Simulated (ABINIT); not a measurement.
**MnAu in ABINIT: the effect of potentials**

MnAu:

```
Au Mn
1.0
     3.18872    0.00000    0.00000
     0.00000    3.18872    0.00000
     0.00000    0.00000    3.30986
Au Mn
1 1
Cartesian
  0.0000 0.0000 0.0000
  1.5944 1.5944 1.6549
```

The cell comes from a database or a generator and needn't be the stable form of this composition.

Alike in all runs:

```yaml
Program: ABINIT 10.8.3 (patched build)
Task: single point
Functional: PBEsol
k_mesh: 5 × 5 × 5
Occupations: fermi-dirac, width 0.05 eV
Spin: collinear spin, ferromagnetic start
Starting_moments: "[0.0, 4.0] μB"
```

| potentials | cutoff | pressure (GPa) | moment (μB) |
| --- | --- | --- | --- |
| PseudoDojo NC SR PBEsol v0.4.1 standard | 1306 eV | -8.4 | 3.92 |
| PseudoDojo NC SR PBEsol v0.4 stringent | 1769 eV | ? | ? |
| JTH PAW PBE v2.0 | 707 eV | -8.5 | 3.87 |

Task: What does the run with potentials PseudoDojo NC SR PBEsol v0.4 stringent give?

Result: Pressure -9.2 GPa; moment 3.85 μB.

Caveats: all runs use coarse meshes; the PAW data sets were made with another functional, which shifts forces and pressure a little (some runs).

The runs don't all hold the same shells in valence.

Runs at the PBE level aren't shown here.

Cost: 3 timed runs behind this (PBEsol single point; inputs of 2 atoms) needed 67 s to 3.3 min of wall time each, on one thread of Intel Xeon Platinum 8488C (Sapphire Rapids). Launch command: `abinit run.abi > log 2>&1`. The hosts were shared, so the times are rough.
